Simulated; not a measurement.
# CdS: stiffness from a series of strains

```
CELL_PARAMETERS angstrom
4.13480 0.00000 0.00000
-2.06740 3.58084 0.00000
0.00000 0.00000 6.74900
ATOMIC_POSITIONS crystal
Cd 0.33333 0.66667 0.00000
Cd 0.66667 0.33333 0.50000
S 0.33333 0.66667 0.38500
S 0.66667 0.33333 0.88500
```

Atoms are numbered in the order listed.

The cell is COD entry 9008862, as deposited and not checked against the literature; nothing was relaxed. It differs from other determinations.

Computed with DFT, PBE, all-electron LAPW, scalar-relativistic.

Settings: a Γ-centred 7×7×4 k mesh, Fermi–Dirac smearing of 0.01 eV, basis error target 1 meV/atom, no spin polarisation.

The strain is applied along the Cartesian axes of the cell as listed (the other components stay zero). Fractional coordinates are held (clamped ions).

σ is the change of stress from the unstrained cell, whose pressure is 2.56 GPa (positive in compression); in σ tension is positive, so slopes are stress–strain coefficients at that pressure.

Only quantities that a quadratic follows smoothly over the whole series are listed; rougher ones are left out.

```
    εzz  σzz (GPa)  σxx (GPa)
-0.0300      -3.93      -0.95
-0.0200      -2.48      -0.62
 0.0000       0.00       0.00
 0.0100       1.05       0.29
 0.0200       1.99       0.57
 0.0300       2.82       0.84
```

Fit the series and read off the stiffness at zero strain.

Least-squares fits y = p0 + p1 x + p2 x² to the rows give σzz (GPa): p1 = 112, p2 = -610; σxx (GPa): p1 = 29.8, p2 = -60. So C33 = 112 GPa and C13 = 30 GPa, for these axes.

One run, at εzz = -0.0100, is withheld. Predict its row.

The fits give -1.19, -0.30; the run gave -1.17, -0.30.

Time and hardware: 7 timed runs behind this (inputs of 4 atoms) needed 23 to 99 s of wall time each (median 32 s), on one thread of Intel Xeon 6975P-C (Granite Rapids) or Intel Xeon Platinum 8488C (Sapphire Rapids), where recorded. Launch command of the longest: `dft run input.yaml --threads 1 --pin off --max-ram 3072MiB --backend cpu --events-out ev --progress --plain --runs-dir out`. Some hosts were shared with other jobs. The program was a development build.
